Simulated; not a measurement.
## What holds solid BBr3 together

Method: DFT PBE+D3(BJ), scalar-relativistic, plane waves, PAW.

Plane waves to 420 eV, a k mesh through Γ of 6×6×4 on the computed 8-atom cell and Gaussian smearing (0.02 eV); no spin polarisation.

```
B Br
1.0
     6.46762    0.00000    0.00000
    -3.23381    5.60112    0.00000
     0.00000    0.00000    6.86997
B Br
2 6
Direct
  0.33333 0.66667 0.25000
  0.66667 0.33333 0.75000
  0.04784 0.36359 0.25000
  0.68425 0.04784 0.75000
  0.63641 0.68425 0.25000
  0.95216 0.63641 0.75000
  0.31575 0.95216 0.25000
  0.36359 0.31575 0.75000
```

The relaxed cell holds 2 BBr3 at 124.4 Å³ each. Per molecule the crystal lies 0.5108 eV below the molecule frozen in its crystal shape, and that shape lies 0.0000 eV above the relaxed free molecule.

Task: Put the lattice energy together, estimate the enthalpy of sublimation and the cohesive energy density, and say what binds the crystal.

Result: E_latt = −0.5108 + 0.0000 = -0.5108 eV = -49.3 kJ/mol: the molecule pays 0.0 % of its binding as strain. For rigid molecules with classical lattice modes the gas has 3 RT of translation and rotation plus RT of pV, the crystal 6 RT in its lattice modes, so ΔH_sub ≈ −E_latt − 2RT = 49.3 − 5.0 = 44.3 kJ/mol at 298 K (a solid that melts lower is measured colder, with a smaller RT term). The cohesive energy density is −E_latt per molar volume, 49.3 kJ/mol / 74.9 cm³/mol = 658 MPa, and its root, 26 MPa^½, is the solid's counterpart of a solubility parameter (the liquid's is smaller). The D3 term adds -0.537 eV between molecules, 105 % of the binding at this geometry: the functional alone binds little or not at all here. The share depends on the functional that the correction is paired with. The Kohn–Sham gap is 4.06 eV in the free molecule, 4.06 eV in the molecule frozen in its crystal shape and 3.61 eV on the crystal's mesh. From the frozen molecule to the crystal it shows a narrowing, by band width and the neighbours' field; the polarisation that lowers true ionisation gaps in solids isn't in these levels.

Quantum lattice modes, thermal expansion and changes of the internal vibrations are left out, each worth up to a few kJ/mol.

Cost: 3 runs of about 0.78 core-minutes in all, on Arm Neoverse V2 (shared hosts).